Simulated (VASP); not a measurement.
A calculation with VASP 6.6.1 of TlI (native input, structure from a POSCAR):

INCAR

```
SYSTEM = TlI
PREC = Accurate
ENCUT = 520
EDIFF = 1E-6
ISMEAR = 0
SIGMA = 0.02
LREAL = .False.
LASPH = .True.
NELM = 60
ALGO = Normal
ISIF = 2
LWAVE = .False.
LCHARG = .False.
GGA = PE
```

KPOINTS

```
regular mesh
0
Gamma
  6 6 6
  0 0 0
```

The input POSCAR:

```
TlI
1.0
    4.1980000000      0.0000000000      0.0000000000
    0.0000000000      4.1980000000      0.0000000000
    0.0000000000      0.0000000000      4.1980000000
Tl I
1 1
Cartesian
    0.0000000000      0.0000000000      0.0000000000
    2.0990000000      2.0990000000      2.0990000000
```

Potentials or basis: VASP PAW PBE potentials, release 64 (Tl_d, I).

Launch:

```sh
$ cat potpaw_PBE.64/Tl_d/POTCAR potpaw_PBE.64/I/POTCAR > POTCAR
$ mpirun -np 1 vasp_std > vasp.out
```

Write the same calculation in another form: ASE script, structure typed inline.

As run:

The input run.py:

```python
from ase import Atoms
from ase.calculators.vasp import Vasp
from ase.dft.bandgap import bandgap

atoms = Atoms(
    ['Tl', 'I'],
    cell=[[4.198, 0.0, 0.0], [0.0, 4.198, 0.0], [0.0, 0.0, 4.198]],
    scaled_positions=[[0.0, 0.0, 0.0], [0.5, 0.5, 0.5]],
    pbc=True,
)
calc = Vasp(
    directory='calc',
    xc='pbe',
    pp='PBE',
    setups='materialsproject',
    prec='Accurate',
    encut=520,
    ediff=1e-06,
    ismear=0,
    sigma=0.02,
    lreal=False,
    lasph=True,
    nelm=80,
    algo='Fast',
    isif=2,
    lwave=False,
    lcharg=True,
    lelf=True,
    lvhar=True,
    kpts=[6, 6, 6],
    gamma=True,
    nbands=17,
)
atoms.calc = calc

print('energy (eV):', atoms.get_potential_energy())
print('free energy (eV):', atoms.get_potential_energy(force_consistent=True))
print('forces (eV/A):')
print(atoms.get_forces())
print('stress (eV/A^3, Voigt):', atoms.get_stress())
print('Fermi level (eV):', calc.get_fermi_level())
gap, top, bottom = bandgap(calc)
print('band gap (eV):', gap, 'from (spin, k, band)', top, 'to', bottom)
```

Potentials or basis: VASP PAW PBE potentials, release 64 (Tl_d, I).

Command:

```console
$ python run.py
```

Both were run:

|  | native input, structure from a POSCAR | ASE script, structure typed inline |
| --- | --- | --- |
| Pressure | 1.2 GPa | 1.2 GPa |
| Band gap on the k mesh | 1.62 eV, indirect (least direct gap 1.98 eV) | 1.62 eV, indirect (least direct gap 1.98 eV) |

Keys that steer only the numerical path or the files written may differ.

Caveat: spin-orbit coupling is left out, which as a rule narrows the gap of such compounds by several tenths of an eV.

Cost: of two timed runs behind this (PBE single point; inputs of 2 atoms), the shorter took 8.5 s of wall time and the longer 13 s, on one MPI rank of AMD EPYC 9R45 (Zen 5). The hosts were shared, so the times are rough.
